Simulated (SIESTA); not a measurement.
Runs of SIESTA 5.4.2 on Ni. Symmetry: Fm-3m, No. 225, cubic system. The conventional cell has a = 3.475 Å, b = 3.475 Å, c = 3.475 Å, α = 90.00°, β = 90.00°, γ = 90.00°. Around Ni (site symmetry m-3m) lie 12 Ni at 2.46 Å. 

| task | level | potentials or basis | k mesh | gap on the mesh (eV) | pressure (GPa) | moment (μB) |
| --- | --- | --- | --- | --- | --- | --- |
| single point | PBE | PseudoDojo 0.4 standard (PBE files), DZP (energy shift 0.003 Ry; two zetas on semicore shells) | 9 × 9 × 9 | none | (a) | 0.51 |
| single point | PBE | PseudoDojo 0.4 standard (PBE files), TZP (energy shift 0.003 Ry; two zetas on semicore shells) | 9 × 9 × 9 | none | 6.5 | 0.51 |
| single point | PBE | PseudoDojo 0.4 standard (PBE files), SZ (energy shift 0.003 Ry) | 9 × 9 × 9 | none | 42.6 | 0.48 |
| single point | PBE | PseudoDojo 0.4 standard (PBE files), SZP (energy shift 0.003 Ry) | 9 × 9 × 9 | none | 17.0 | 0.57 |

Alike in all rows: spin collinear, ferromagnetic start; cell as given; smearing fermi-dirac 0.05 eV; grid cutoff 800 Ry; energy shift 0.003 Ry.

Q: Fill in the values left out.

A: (a) 7.6.

Caveats: short orbitals over semicore shells can move pressures by several GPa; the basis of atomic orbitals isn't converged, which shifts pressures, moduli and gaps; the basis has no polarisation orbitals (some runs); the pressure on the cell as given is tens of GPa (some runs).

A gap of «none» marks a metal or a gap under the smearing width.

Cost: 4 timed runs behind this (PBE single point) needed 5.4 to 36 s of wall time each, on one thread of Intel Xeon 6975P-C (Granite Rapids). Launch command of the longest: `siesta Ni.fdf > Ni.out 2>&1`. The hosts were shared with other jobs, which can slow a run.
